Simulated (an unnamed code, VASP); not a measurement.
GaAs: VASP beside the unnamed code

```xyz
2
Lattice="0.0000 2.8332 2.8332 2.8332 0.0000 2.8332 2.8332 2.8332 0.0000" Properties=species:S:1:pos:R:3 pbc="T T T"
Ga    0.0000    0.0000    0.0000
As    1.4166    1.4166    1.4166
```

Alike in both runs: functional r2SCAN; k mesh 8 × 8 × 8; occupations gaussian, width 0.02 eV; no spin polarisation.

The unnamed code relaxed the structure, and its values are those at the end. VASP's run is a single point on that final structure, the one shown.

|  | VASP | unnamed code |
| --- | --- | --- |
| version | VASP 6.6.1 | unnamed code |
| potentials or method | VASP PAW PBE potentials, release 64 (Ga_d, As) | scalar-relativistic, plane waves, PAW |
| plane-wave cutoff (eV) | 520 | 500 |
| valence electrons in the cell | 18 | 28 |

VASP gave:

| Item | Value |
| --- | --- |
| gap on the k mesh at the Fermi level (eV) | 0.94 |
| least direct gap on the mesh (eV) | 0.94 |
| pressure (GPa) | 0.1 |

Q: Which values does the unnamed code return?

A: gap on the k mesh at the Fermi level (eV): 0.96; least direct gap on the mesh (eV): 0.96; pressure (GPa): 0.0.

The functional is the same, so the differences come from potentials, cutoffs and numerics. The two sets of potentials don't hold the same shells in valence.

Caveats: the PAW data sets were made with another functional, which shifts forces and pressure a little (VASP). r2SCAN opens gaps a little over a GGA but as a rule still falls short of measured ones. A k mesh can miss the band edges.

How long it took:

|  | VASP | unnamed code |
| --- | --- | --- |
| wall time | not given | 42 s |
| run on | 1 core | 1 thread |
| processor | Intel Xeon Platinum 8375C (Ice Lake) | Intel Xeon Platinum 8259CL (Skylake/Cascade Lake) |
| launch command | `mpirun -np 1 vasp_std > vasp.out` | `dft run input.yaml --threads 1 --pin off --max-ram 2560MiB --backend cpu --events-out ev --progress --plain --runs-dir out` |

Each time is that of a single run on a shared host, so it is rough. The unnamed code's time covers its whole relaxation, of 4 steps. The unnamed code was a development build. These times show the scale of the cost.
